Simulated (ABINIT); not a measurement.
# GdZn: phonons with LDA

Crystal: GdZn.

```
Gd Zn
1.0
     3.45208    0.00000    0.00000
     0.00000    3.45208    0.00000
     0.00000    0.00000    3.45208
Gd Zn
1 1
Direct
  0.00000 0.00000 0.00000
  0.50000 0.50000 0.50000
```

The cell isn't the ideal one: cell relaxed at zero pressure by an earlier run.

| Quantity | Value |
| --- | --- |
| Program | ABINIT 10.8.3 (patched build) |
| Task | phonons |
| Functional | LDA |
| Potentials or basis | JTH PAW LDA v2.0 |
| Cutoff | 599 eV |
| k mesh | 8 × 8 × 8 |
| Occupations | fermi-dirac, width 0.2 eV |
| Spin | collinear spin, ferromagnetic start |
| Starting moments | [7.0, 0.0] μB |
| Cutoff smearing ecutsm (Ha) | 0.5 |
| Stop of the response cycle (tolvrs) | 1e-08 |
| Acoustic sum rule (asr) | 1 |
| Fine-grid cutoff | 1197.3 eV |

| Property | Result |
| --- | --- |
| Pressure | 3.1 GPa |
| Band gap on the k mesh | none (metal or under the smearing width) |
| Net moment | 7.26 μB per cell |
| Site moments | Gd +6.99; Zn +0.01 μB |
| Highest phonon frequency at Γ | 149 cm⁻¹ |

Phonon frequencies in cm⁻¹ (negative: imaginary):
```csv
q point,frequencies
"(0.000, 0.000, 0.000)",0 0 0 149 149 149
```

Wall time 19 min on 1 thread of Arm Neoverse V1, with other jobs on the host, peak memory 0.91 GiB.

Caveat: the cell is more than 3 GPa from zero pressure, which shifts response properties; spin-orbit coupling is left out, which moves the levels of the heavy elements; without U or exact exchange the f levels are misplaced, which can close gaps and shift moments and volumes. The state reached can hang on the start; a lower one may exist.
